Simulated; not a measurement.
## HfN: convergence with smearing width

HfN:

```
CELL_PARAMETERS angstrom
0.00000 2.25600 2.25600
2.25600 0.00000 2.25600
2.25600 2.25600 0.00000
ATOMIC_POSITIONS crystal
Hf 0.00000 0.00000 0.00000
N 0.50000 0.50000 0.50000
```

| Quantity | Value |
| --- | --- |
| Program | unnamed code |
| Task | convergence study |
| Functional | LDA |
| Potentials or basis | built-in PAW |
| Cutoff | 420 eV (not typed: the program's choice for these potentials) |
| k mesh | 9 × 9 × 9 |
| Occupations | fermi-dirac, width 0.3 eV |
| Spin | no spin polarisation |

These are the settings of the first run; the series varies smearing width, with any setting tied to it.

Hardware: 2 threads of Arm Neoverse V2, on a shared host.

```csv
smearing width,"energy less the tightest run, at zero smearing (meV/atom)",pressure (GPa),SCF cycles,CPU time (s),peak memory (GiB)
0.3 eV,-2.90,-7.74,7,1.5,0.28
0.2 eV,-3.60,-8.12,6,1.1,0.27
0.15 eV,-3.36,-8.23,7,1.1,0.27
0.1 eV,-2.40,-8.29,7,1.2,0.27
0.05 eV,-1.14,-8.30,7,1.1,0.27
0.025 eV,-0.54,-8.30,7,1.2,0.27
0.01 eV,-0.13,-8.30,6,1.1,0.27
0.005 eV,0.00,-8.29,6,1,0.27
```

Against the tightest run, the energy stays within 1 meV/atom from 0.025 eV on; the pressure stays within 0.1 GPa from 0.15 eV on. Narrower smearing needs a denser k mesh, so at a fixed mesh the narrowest width isn't the most accurate. The tightest run that finished is the yardstick and may itself not be fully converged.

Caveat, for the tightest run too: the pressure holds a Pulay correction of +0.6 GPa for the finite cutoff; the PAW data sets come from PBE, with cores solved anew for the run's functional, which leaves a small shift of forces and pressure. The run has no spin-orbit coupling, so splittings on Hf are missing.
